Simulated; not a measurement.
**Equilibrium volume of NbN by functional**

```
CELL_PARAMETERS angstrom
0.00000 2.19450 2.19450
2.19450 0.00000 2.19450
2.19450 2.19450 0.00000
ATOMIC_POSITIONS crystal
Nb 0.50000 0.50000 0.50000
N 0.00000 0.00000 0.00000
```

The cell comes from COD entry 1538667, which wasn't checked; take it as a given geometry.

All-electron LAPW, scalar-relativistic.

Numerical set-up: a Γ-centred 13×13×13 k mesh, Fermi–Dirac smearing of 0.08 eV, basis error target 0.25 meV/atom, no spin polarisation.

With PBE, a Birch–Murnaghan fit over five volumes gives V0 = 10.80 Å³/atom, B0 = 306.9 GPa and B0′ = 4.39. At the listed cell (10.57 Å³/atom) the functionals give these pressures:

| functional | P (GPa) |
| --- | --- |
| PBE | 7.07 |
| LDA | -7.66 |
| PBEsol | -2.04 |
| r²SCAN | 4.99 |

Task: Taking the stiffness at this cell, B = B0 + B0′P = 337.9 GPa, to hold for all functionals, estimate each one's zero-pressure volume for this shape.

Result: Murnaghan's form from the cell, V0 = V (1 − B0′P/B)^(−1/B0′), gives LDA 10.34, PBEsol 10.51, r²SCAN 10.73 Å³/atom, against 10.80 for PBE; in length, LDA -1.4 %, PBEsol -0.9 %, r²SCAN -0.2 % from PBE. Each functional's own stiffness differs, by 20 to 30 % at times, and the shifts of volume are uncertain by as much.

Timing: 13 timed runs behind this (inputs of 2 atoms) took 26 to 59 s of wall time each (median 27 s), on one thread of Arm Neoverse V1. Launch command of the longest: `dft run input.yaml --threads 1 --pin off --max-ram 2048MiB --backend cpu --events-out ev --progress --plain --runs-dir out`. The hosts were shared, so the times are rough. The program was a development build.
